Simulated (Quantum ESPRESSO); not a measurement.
Runs of Quantum ESPRESSO 7.5 on VO2. The structure is monoclinic, space group C2/m (No. 12). Conventional cell: a = 5.024 Å, b = 3.067 Å, c = 5.048 Å, α = 90.00°, β = 107.92°, γ = 90.00°. V (site symmetry 2/m) is surrounded by 6 O at 1.89 to 2.02 Å. Around O (site symmetry m) lie 3 V at 1.89 to 2.02 Å. The cell comes from a database or a generator and needn't be the stable form of this composition.

```csv
level,potentials or basis,form of the LDA correlation,gap on the mesh (eV),pressure (GPa),moment (μB),largest force (eV/Å)
BLYP,GBRV 1.5 PBE,-,none,-2.0,1.00,(b)
LDA,GBRV 1.5 LDA,PZ81,none,-17.9,1.00,1.15
WC,GBRV 1.5 PBE,-,none,-12.0,1.00,0.82
AM05,GBRV 1.5 PBE,-,none,(a),1.00,0.85
PBEsol,GBRV 1.5 PBEsol,-,none,-12.9,1.00,0.87
```

Alike in all rows: task phonons; spin collinear, ferromagnetic start; cell as given; k mesh 4 × 4 × 2, shifted; cutoff (eV) 612; smearing fermi-dirac 0.05 eV; the mesh is coarse, so values aren't converged.

**Question.** Estimate the missing entries.

**Answer.** (a) -12.2; (b) 0.35.

Caveats: all runs use coarse meshes; the atoms weren't relaxed first, which shifts the frequencies; the mesh is thin for the phonons of a metal; semilocal functionals often make such compounds metallic where correlation or magnetic order opens a gap, which also shifts bond lengths; some modes are imaginary (some runs); the cell is more than 3 GPa from zero pressure, which shifts response properties (some runs); the potentials were made for another functional, which shifts forces and pressure (some runs); the acoustic modes lie far from zero, so the frequencies are unreliable (some runs).

A gap of «none» marks a metal or a gap under the smearing width.

Wall time of the runs: LDA phonon run, 6.4 min; WC phonon run, 7.1 min; PBEsol phonon run, 7.3 min; BLYP phonon run, 7.5 min; AM05 phonon run, 8.8 min. They ran on one thread of Intel Xeon Platinum 8259CL (Skylake/Cascade Lake). This isn't a like-for-like benchmark. The hosts were shared with other jobs, which can slow a run.
